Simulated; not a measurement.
Te2Mo:

```
CELL_PARAMETERS angstrom
6.34645 0.00000 0.00000
0.00000 3.49422 0.00000
-0.54903 0.00000 14.85616
ATOMIC_POSITIONS crystal
Te 0.06309 0.50000 0.40139
Te 0.93626 0.00000 0.59892
Te 0.56720 0.00000 0.36206
Te 0.43254 0.50000 0.63827
Te 0.09105 0.00000 0.13792
Te 0.90945 0.50000 0.86175
Te 0.58109 0.50000 0.09855
Te 0.41935 0.00000 0.90115
Mo 0.31969 0.00000 0.50683
Mo 0.67978 0.50000 0.49352
Mo 0.18149 0.50000 0.00653
Mo 0.81900 0.00000 0.99309
```

The cell is a database's computed one.

| Quantity | Value |
| --- | --- |
| Program | unnamed code |
| Task | relaxation of cell and atoms |
| Functional | RPBE |
| Potentials or basis | built-in PAW |
| Cutoff | 420 eV (not typed: the program's choice for these potentials) |
| k mesh | 3 × 6 × 2 |
| Occupations | fermi-dirac, width 0.05 eV |
| Spin | no spin polarisation |

At the start: volume 27.45 Å³/atom.

Task: Where does the relaxation end?

Result: It ends after 15 steps and the volume is 34.94 Å³/atom (+27.3 %); space group P2_1/m (No. 11, to 0.05 Å).

The path:
| step | energy change (eV) | largest force (eV/Å) | volume (Å³) |
| --- | --- | --- | --- |
| 1 | 0.0000 | 0.3308 | 329.45 |
| 2 | -0.1132 | 0.0891 | 342.79 |
| 3 | -0.1651 | 0.0781 | 350.73 |
| 4 | -0.2210 | 0.0696 | 361.71 |
| 5 | -0.2590 | 0.1367 | 378.52 |
| 6 | -0.2628 | 0.0199 | 382.98 |
| 7 | -0.2631 | 0.0013 | 382.42 |
| 8 | -0.2907 | 0.0016 | 382.42 |
| 9 | -0.3033 | 0.0088 | 389.74 |
| 10 | -0.3187 | 0.0312 | 406.47 |
| 11 | -0.3210 | 0.0051 | 411.19 |
| 12 | -0.3203 | 0.0285 | 421.88 |
| 13 | -0.3214 | 0.0122 | 418.91 |
| 14 | -0.3214 | 0.0007 | 419.31 |
| 15 | -0.3284 | 0.0006 | 419.31 |

Final structure:
```
Te Mo
1.0
     6.41816    0.00000    0.02198
     0.00000    3.49853    0.00000
    -0.50377    0.00000   18.67232
Te Mo
8 4
Direct
  0.06435 0.50000 0.42051
  0.93520 0.00000 0.57954
  0.57274 0.00000 0.38916
  0.42681 0.50000 0.61089
  0.08840 0.00000 0.11084
  0.91206 0.50000 0.88912
  0.57570 0.50000 0.07949
  0.42475 0.00000 0.92046
  0.31931 0.00000 0.50494
  0.68024 0.50000 0.49511
  0.18137 0.50000 0.00489
  0.81908 0.00000 0.99506
```

Caveat: the volume moved by over 15 %; the plane-wave basis is chosen anew once the cell has moved, so the energies of steps on either side of that aren't comparable; this functional lacks dispersion, which binds the layers, so the pressure and a relaxed spacing across them are unreliable, and here the layers came unbound; the PAW data sets come from PBE, with cores solved anew for the run's functional, which leaves a small shift of forces and pressure.

The RPBE cell relaxation behind this (12 atoms in its input) took 4.9 min of wall time on 4 threads of Arm Neoverse V2, with a peak memory of 1.5 GiB. Command: `dft run input.yaml --threads 4 --pin off --max-ram 11264MiB --backend cpu --events-out ev --progress --plain --runs-dir out`. The host was shared, so the time is rough. The program was a development build.
